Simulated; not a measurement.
## HgTe: the change of energy above lowest point and pressure with volume scale

Free energy against uniform scaling of the volume at fixed shape and fractions; periodic cell, basis, potentials, k mesh and filling as listed. The results are calculated, by an electronic-structure code.

The cell before it is scaled or strained (space group P3_221, No. 154):
```
HgTe
1.0
      4.6629     0.0000     0.0000
     -2.3315     4.0382     0.0000
      0.0000     0.0000    10.4080
Hg Te
3 3
Direct
  0.68832 0.68832 0.00000
  0.31168 0.00000 0.66667
  0.00000 0.31168 0.33333
  0.51372 0.51372 0.50000
  0.48628 0.00000 0.16667
  0.00000 0.48628 0.83333
```

Settings of every row: functional r2SCAN; dispersion none; potentials PAW; wave cutoff 600 eV; density cutoff 2400 eV; k mesh 6x6x2; k shift 0x0x0; occupations fixed; smearing width 0 eV; spin none.

Limits: no spin-orbit coupling, which can matter with elements this heavy; the cell comes from a prototype or a list of computed structures and needn't be the stable phase.

```csv
row,volume scale,V (Å³/atom),energy above lowest point (meV/atom),pressure (GPa)
1,0.88,28.744,80,7.57
2,0.92,30.05,31.8,4.37
3,0.96,31.357,6.8,1.86
4,1,32.663,0,-0.1
5,1.04,33.97,7.4,-1.64
6,1.08,35.276,?,?
7,1.12,36.583,53,-3.77
```

Question: what energy above lowest point and pressure should row 6 give?

Worked fit of energy above lowest point. Take u = (V_r/V)^(2/3) − 1 with V_r = 32.01 Å³ an atom, which is twice the finite (Eulerian) strain; such expansions in the strain, on which the Birch-Murnaghan equation of state is built, carry the rest volume and the bulk modulus. The shown rows have u = 0.07438, 0.04302, 0.01384, -0.01337, -0.03885, -0.08518. Least squares give energy above lowest point = 1.41 + 244.3 × u + 10482 × u² + 5918 × u³ meV/atom; a parabola predicts inner rows, each left out in turn, worse (root mean square 0.96 against 0.021 meV/atom). All shown rows lie on it to the printed digit. Its lowest point lies at u = -0.0118, or V = 32.58 Å³ an atom, and the curvature there gives the bulk modulus at fixed shape and fractions, B = (4/9)(1 + u)² E″(u)/V = 43.9 GPa. Letting shape and atoms relax would as a rule lower it, by much in layered, chain or molecular crystals. The withheld row has u = -0.06272, so the fit gives 1.41 + 244.3 × (-0.06272) + 10482 × (-0.06272)² + 5918 × (-0.06272)³ = 25.9 meV/atom.

The calculation gave 25.9 meV/atom. The fit meets it to the printed digit.

Worked fit of pressure. Take u = (V_r/V)^(2/3) − 1 with V_r = 32.01 Å³ an atom, which is twice the finite (Eulerian) strain; such expansions in the strain, on which the Birch-Murnaghan equation of state is built, carry the rest volume and the bulk modulus. The shown rows have u = 0.07438, 0.04302, 0.01384, -0.01337, -0.03885, -0.08518. Least squares give pressure = 0.82 + 72 × u + 233.8 × u² + 248 × u³ GPa; a parabola predicts inner rows, each left out in turn, worse (root mean square 0.04 against 0.0024 GPa). All shown rows lie on it to the printed digit. The pressure vanishes at u = -0.0118, or V = 32.59 Å³ an atom, and there the bulk modulus at fixed shape and fractions is B = −V dP/dV = (2/3)(1 + u) dP/du = 43.9 GPa. Letting shape and atoms relax would as a rule lower it, by much in layered, chain or molecular crystals. The withheld row has u = -0.06272, so the fit gives 0.82 + 72 × (-0.06272) + 233.8 × (-0.06272)² + 248 × (-0.06272)³ = -2.84 GPa.

The calculation gave -2.84 GPa. The fit meets it to the printed digit.

Run times: 7 timed runs behind this (inputs of 6 atoms) needed 30 to 36 s of wall time each (median 35 s), on one thread of Arm Neoverse V2. The hosts were shared with other jobs. The program was a development build.
